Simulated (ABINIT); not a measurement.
# Ti2Ag in ABINIT: work function with PBE

Aim: the work function of Ti2Ag with PBE.

All numbers are computed with ABINIT 10.8.3 (patched build); they aren't measurements. Logs are shortened: lines on timing, memory, paths and dates and some standing lists are left out, and cuts for length are marked. The log counts tension as positive stress, the text compression.

**1. The undisturbed crystal**

The cell holds a slab with vacuum, 6 atoms: a = 2.945 Å, b = 2.945 Å, c = 24.968 Å, α = 90.00°, β = 90.00°, γ = 90.00°.

**2. Work function, PBE**

The input, run.abi:

```
# Pseudopotentials
pp_dirpath "./"
pseudos "Ti.GGA_PBE-JTH.xml, Ag.GGA_PBE-JTH.xml"

# Structure
acell 2.94532824 2.94532824 24.96781213 Angstrom
rprim
     1.0000000000     0.0000000000     0.0000000000
     0.0000000000     1.0000000000     0.0000000000
     0.0000000000     0.0000000000     1.0000000000
ntypat 2
znucl 22 47
natom 6
typat 1 2 1 1 2 1
xred
     0.0000000000     0.0000000000     0.3001888700
     0.5000000000     0.5000000000     0.3803365000
     0.0000000000     0.0000000000     0.4625922100
     0.5000000000     0.5000000000     0.5374077900
     0.0000000000     0.0000000000     0.6196635000
     0.5000000000     0.5000000000     0.6998111300
chkprim 0
chksymtnons 0
tolsym 1.0e-6

# Plane-wave basis
ecut 17.0
pawecutdg 34.0
pawxcdev 0

# k points
kptopt 1
ngkpt 9 9 1
nshiftk 1
shiftk 0.0 0.0 0.0

# Exchange and correlation
ixc 11

# Bands and occupations
nband 42
occopt 3
tsmear 0.05 eV

# SCF cycle
nstep 120
tolvrs 1.0e-9

# Output
iomode 3
prtwf 0
prteig 0
prtebands 0
enunit 1
prtvol 2
prtden 1
prtvha 1
prtvclmb 1
prtpot 1
```

Potentials or basis: JTH PAW PBE v2.0.

Started as:

```
> mpirun --bind-to none -np 4 abinit run.abi > log 2>&1
```

run.abo:

```text
.Version 10.8.3 of ABINIT
 Symmetries : space group P4/n m m (#129); Bravais tP (primitive tetrag.)
================================================================================
 Values of the parameters that define the memory need of the present run
     intxc =       0    ionmov =       0      iscf =      17    lmnmax =      18
     lnmax =       6     mgfft =     180  mpssoang =       3    mqgrid =   12385
     natom =       6  nloc_mem =       2    nspden =       1   nspinor =       1
    nsppol =       1      nsym =      16    n1xccc =       1    ntypat =       2
    occopt =       3   xclevel =       2
       mpw =        4926          nfft =      103680          nkpt =          15
Pmy_natom=         2
 PAW method is used; the additional fine FFT grid is defined by:
   mgfftf=       250    nfftf =    225000
================================================================================
================================================================================

--------------------------------------------------------------------------------
------------- Echo of variables that govern the present computation ------------
--------------------------------------------------------------------------------
 -outvars: echo values of preprocessed input variables --------
            acell      5.5658637245E+00  5.5658637245E+00  4.7182326889E+01 Bohr
              amu      4.78800000E+01  1.07868200E+02
          chkprim           0
      chksymtnons           0
             ecut      1.70000000E+01 Hartree
           enunit           1
              ixc          11
         kptrlatt        9    0    0      0    9    0      0    0    1
          kptrlen      5.00927735E+01
            natom           6
            nband          42
            ngfft          24      24     180
          ngfftdg          30      30     250
             nkpt          15
            nstep         120
             nsym          16
           ntypat           2
           occopt           3
        pawecutdg      3.40000000E+01 Hartree
         pawxcdev           0
        prtebands           0
           prteig           0
           prtpot           1
         prtvclmb           1
           prtvha           1
           prtvol           2
            prtwf           0
          spgroup         129
           tolsym      1.00000000E-06
           tolvrs      1.00000000E-09
           tsmear      1.83746611E-03 Hartree
            typat      1  2  1  1  2  1
           useylm           1
           xangst      0.0000000000E+00  0.0000000000E+00  7.4950593097E+00
                       1.4726641200E+00  1.4726641200E+00  9.4961702782E+00
                       0.0000000000E+00  0.0000000000E+00  1.1549915392E+01
                       1.4726641200E+00  1.4726641200E+00  1.3417896738E+01
                       0.0000000000E+00  0.0000000000E+00  1.5471641852E+01
                       1.4726641200E+00  1.4726641200E+00  1.7472752820E+01
            xcart      0.0000000000E+00  0.0000000000E+00  1.4163609393E+01
                       2.7829318623E+00  2.7829318623E+00  1.7945161071E+01
                       0.0000000000E+00  0.0000000000E+00  2.1826176868E+01
                       2.7829318623E+00  2.7829318623E+00  2.5356150020E+01
                       0.0000000000E+00  0.0000000000E+00  2.9237165818E+01
                       2.7829318623E+00  2.7829318623E+00  3.3018717496E+01
             xred      0.0000000000E+00  0.0000000000E+00  3.0018887000E-01
                       5.0000000000E-01  5.0000000000E-01  3.8033650000E-01
                       0.0000000000E+00  0.0000000000E+00  4.6259221000E-01
                       5.0000000000E-01  5.0000000000E-01  5.3740779000E-01
                       0.0000000000E+00  0.0000000000E+00  6.1966350000E-01
                       5.0000000000E-01  5.0000000000E-01  6.9981113000E-01
            znucl       22.00000   47.00000

================================================================================

 chkinp: Checking input parameters for consistency.

================================================================================
== DATASET  1 ==================================================================

--- !DatasetInfo
iteration_state: {dtset: 1, }
dimensions: {natom: 6, nkpt: 15, mband: 42, nsppol: 1, nspinor: 1, nspden: 1, mpw: 4926, }
cutoff_energies: {ecut:  17.0, pawecutdg:  34.0, }
electrons: {nelect:   7.00000000E+01, charge:   0.00000000E+00, occopt:   3.00000000E+00, tsmear:   1.83746611E-03, }
meta: {optdriver: 0, ionmov: 0, optcell: 0, iscf: 17, paral_kgb: 0, }
...

 Exchange-correlation functional for the present dataset will be:
  GGA: Perdew-Burke-Ernzerhof functional - ixc=11
  J.P.Perdew, K.Burke, M.Ernzerhof, PRL 77, 3865 (1996)

 Real(R)+Recip(G) space primitive vectors, cartesian coordinates (Bohr,Bohr^-1):
 R(1)=  5.5658637  0.0000000  0.0000000  G(1)=  0.1796666  0.0000000  0.0000000
 R(2)=  0.0000000  5.5658637  0.0000000  G(2)=  0.0000000  0.1796666  0.0000000
[... 244 lines left out ...]
       0.000000000000      0.000000000000      0.462592210000
       0.500000000000      0.500000000000      0.537407790000
       0.000000000000      0.000000000000      0.619663500000
       0.500000000000      0.500000000000      0.699811130000
 rms dE/dt=  3.7304E-04; max dE/dt=  9.8892E-04; dE/dt below (all hartree)
    1       0.000000000000      0.000000000000      0.000201828612
    2       0.000000000000      0.000000000000     -0.000988923125
    3       0.000000000000      0.000000000000     -0.000483474615
    4       0.000000000000      0.000000000000      0.000483474615
    5      -0.000000000000     -0.000000000000      0.000988923125
    6       0.000000000000      0.000000000000     -0.000201828612

 cartesian coordinates (angstrom) at end:
    1      0.00000000000000     0.00000000000000     7.49505930967699
    2      1.47266412000000     1.47266412000000     9.49617027818175
    3      0.00000000000000     0.00000000000000    11.54991539208151
    4      1.47266412000000     1.47266412000000    13.41789673791849
    5      0.00000000000000     0.00000000000000    15.47164185181826
    6      1.47266412000000     1.47266412000000    17.47275282032300

 cartesian forces (hartree/bohr) at end:
    1     -0.00000000000000    -0.00000000000000    -0.00000427763160
    2     -0.00000000000000    -0.00000000000000     0.00002095960903
    3     -0.00000000000000    -0.00000000000000     0.00001024694302
    4     -0.00000000000000    -0.00000000000000    -0.00001024694302
    5      0.00000000000000     0.00000000000000    -0.00002095960903
    6     -0.00000000000000    -0.00000000000000     0.00000427763160
 frms,max,avg= 7.9064192E-06 2.0959609E-05   0.000E+00  0.000E+00  0.000E+00 h/b

 cartesian forces (eV/Angstrom) at end:
    1     -0.00000000000000    -0.00000000000000    -0.00021996466091
    2     -0.00000000000000    -0.00000000000000     0.00107778643060
    3     -0.00000000000000    -0.00000000000000     0.00052691899582
    4     -0.00000000000000    -0.00000000000000    -0.00052691899582
    5      0.00000000000000     0.00000000000000    -0.00107778643060
    6     -0.00000000000000    -0.00000000000000     0.00021996466091
 frms,max,avg= 4.0656442E-04 1.0777864E-03   0.000E+00  0.000E+00  0.000E+00 e/A
 length scales=  5.565863724502  5.565863724502 47.182326888818 bohr
              =  2.945328240000  2.945328240000 24.967812130000 angstroms
 Fermi (or HOMO) energy (eV) =   1.22735   Average Vxc (eV)=  -6.43000
 Eigenvalues (   eV  ) for nkpt=  15  k points:
 kpt#   1, nband= 42, wtk=  0.01235, kpt=  0.0000  0.0000  0.0000 (reduced coord)
 -55.95335  -55.95335  -55.68851  -55.56484  -32.39735  -32.39732  -32.07969  -31.94860
 -31.94860  -31.94860  -31.94860  -31.80351  -31.80351  -31.71124  -31.61544  -31.61544
  -5.58924   -5.30906   -4.73175   -4.72597   -4.48178   -4.26691   -3.26443   -3.26443
  -3.26366   -3.26366   -3.21600   -2.74016   -2.73979   -2.25819   -0.19688   -0.11228
   0.03561    0.55070    0.56275    1.26912    1.26980    1.54741    2.34311    2.34311
   2.41977    2.92867
 kpt#   2, nband= 42, wtk=  0.04938, kpt=  0.1111  0.0000  0.0000 (reduced coord)
 -55.94936  -55.94936  -55.68073  -55.56444  -32.39339  -32.39337  -32.07473  -31.98545
 -31.98545  -31.94549  -31.94549  -31.86462  -31.79466  -31.68866  -31.64878  -31.61784
  -5.34880   -5.09748   -4.62778   -4.61450   -4.36978   -4.17733   -3.61374   -3.48489
  -3.25285   -3.25177   -2.83191   -2.83105   -2.73731   -1.94292   -0.09455   -0.08062
   0.12655    0.68117    0.68748    1.31833    1.32754    1.62113    1.95363    2.36549
   2.45056    2.47445
 kpt#   3, nband= 42, wtk=  0.04938, kpt=  0.2222  0.0000  0.0000 (reduced coord)
 -55.93923  -55.93923  -55.65969  -55.56472  -32.38337  -32.38336  -32.07798  -32.07795
 -32.07146  -31.97636  -31.93760  -31.93760  -31.77024  -31.72085  -31.67573  -31.62591
[... 73 lines left out ...]
   2.51893    2.67744
 kpt#  14, nband= 42, wtk=  0.09877, kpt=  0.4444  0.3333  0.0000 (reduced coord)
 -55.89516  -55.89516  -55.57236  -55.56151  -32.34073  -32.34073  -32.21970  -32.21970
 -32.14668  -32.14668  -32.10796  -32.10151  -31.89376  -31.84489  -31.78116  -31.73873
  -4.58360   -4.57913   -4.31753   -4.31564   -4.07088   -4.06690   -3.59403   -3.58487
  -2.80012   -2.79931   -0.58180   -0.30311   -0.22455   -0.20984    0.25268    0.25510
   0.57616    1.01827    1.06115    1.28099    2.11335    2.31064    2.57141    2.62943
   2.78349    2.82216
 kpt#  15, nband= 42, wtk=  0.04938, kpt=  0.4444  0.4444  0.0000 (reduced coord)
 -55.88782  -55.88782  -55.56126  -55.55748  -32.33374  -32.33374  -32.21154  -32.21154
 -32.21072  -32.21072  -32.12673  -32.12432  -31.87611  -31.82952  -31.82768  -31.78347
  -4.81386   -4.81227   -4.28473   -4.28209   -4.27653   -4.27055   -3.58931   -3.58532
  -2.26537   -2.26333   -0.62032   -0.57163   -0.12323    0.05492    0.08114    0.14970
   0.65994    0.92078    1.21551    1.34857    2.42331    2.66526    2.70920    2.81385
   3.51720    3.52620
 Total charge density [el/Bohr^3]
)     Maximum=    1.4320E+00  at reduced coord.    0.5000    0.5000    0.7000
)Next maximum=    1.4320E+00  at reduced coord.    0.0000    0.0000    0.3000
)     Minimum=    2.2963E-08  at reduced coord.    0.2000    0.2000    0.0000
)Next minimum=    2.2963E-08  at reduced coord.    0.8000    0.2000    0.0000
   Integrated=    7.0000E+01

--- !EnergyTerms
iteration_state     : {dtset: 1, }
comment             : Components of total free energy in Hartree
kinetic             :  5.06668629373032E+01
hartree             :  1.12004311622227E+03
xc                  : -3.74195604921447E+01
Ewald energy        :  8.43860092375000E+02
psp_core            :  8.75733367736771E+00
local_psp           : -2.30725743579683E+03
PAW spherical_terms :  1.04051545080338E+01
internal            : -3.10944436569004E+02
'-kT*entropy'       : -3.20524114134601E-03
total_energy        : -3.10947641810145E+02
total_energy_eV     : -8.46131638357281E+03
...

--- !EnergyTermsDC
iteration_state     : {dtset: 1, }
comment             : '"Double-counting" decomposition of free energy'
band_energy         : -4.76678604732111E+01
Ewald energy        :  8.43860092375000E+02
psp_core            :  8.75733367736771E+00
xc_dc               : -1.13533792692543E+03
PAW spherical_terms :  1.94439247258393E+01
internal            : -3.10944436620430E+02
'-kT*entropy'       : -3.20524114134601E-03
total_energy_dc     : -3.10947641861571E+02
total_energy_dc_eV  : -8.46131638497219E+03
...

--- !EnergyTermsWithPAWCore
iteration_state     : {dtset: 1, }
comment             : 'Components of total free energy, including PAW core contributions'
Total energy        : -1.40474144997620E+04
Total energy DC     : -1.40474144998134E+04
Total energy (eV)   : -3.82249621710417E+05
Total energy DC (eV): -3.82249621711816E+05
...

 Cartesian components of stress tensor (hartree/bohr^3)
  sigma(1 1)=  8.93095410E-05  sigma(3 2)=  0.00000000E+00
  sigma(2 2)=  8.93095410E-05  sigma(3 1)=  0.00000000E+00
  sigma(3 3)=  2.73356109E-06  sigma(2 1)=  0.00000000E+00

-Cartesian components of stress tensor (GPa)         [Pressure= -1.7785E+00 GPa]
- sigma(1 1)=  2.62757741E+00  sigma(3 2)=  0.00000000E+00
- sigma(2 2)=  2.62757741E+00  sigma(3 1)=  0.00000000E+00
- sigma(3 3)=  8.04241440E-02  sigma(2 1)=  0.00000000E+00

== END DATASET(S) ==============================================================
================================================================================

 -outvars: echo values of variables after computation  --------
            acell      5.5658637245E+00  5.5658637245E+00  4.7182326889E+01 Bohr
           etotal     -3.1094764186E+02
            fcart     -0.0000000000E+00 -9.4487988959E-32 -4.2776315998E-06
                      -4.5354234700E-30 -4.6299114590E-30  2.0959609031E-05
                      -0.0000000000E+00 -9.4487988959E-32  1.0246943021E-05
                      -0.0000000000E+00 -9.4487988959E-32 -1.0246943021E-05
                       4.5354234700E-30  5.0078634148E-30 -2.0959609031E-05
                      -0.0000000000E+00 -9.4487988959E-32  4.2776315998E-06
           strten      8.9309540973E-05  8.9309540973E-05  2.7335610919E-06
                       0.0000000000E+00  0.0000000000E+00  0.0000000000E+00
           xangst      0.0000000000E+00  0.0000000000E+00  7.4950593097E+00
                       1.4726641200E+00  1.4726641200E+00  9.4961702782E+00
                       0.0000000000E+00  0.0000000000E+00  1.1549915392E+01
                       1.4726641200E+00  1.4726641200E+00  1.3417896738E+01
                       0.0000000000E+00  0.0000000000E+00  1.5471641852E+01
                       1.4726641200E+00  1.4726641200E+00  1.7472752820E+01
             xred      0.0000000000E+00  0.0000000000E+00  3.0018887000E-01
                       5.0000000000E-01  5.0000000000E-01  3.8033650000E-01
                       0.0000000000E+00  0.0000000000E+00  4.6259221000E-01
                       5.0000000000E-01  5.0000000000E-01  5.3740779000E-01
                       0.0000000000E+00  0.0000000000E+00  6.1966350000E-01
                       5.0000000000E-01  5.0000000000E-01  6.9981113000E-01
 Calculation completed.
```

Run time: 2.1 min. Hardware: 4 MPI ranks of Arm Neoverse V1, shared host; peak memory 0.68 GiB.

Results:

```
Free energy                                           : -8461.3164 eV
Band gap on the k mesh                                : none (metal or under the smearing width)
Valence electrons inside the program's atomic spheres : Ti 10.05, 10.13; Ag 9.90
Work function                                         : 3.93 eV
```
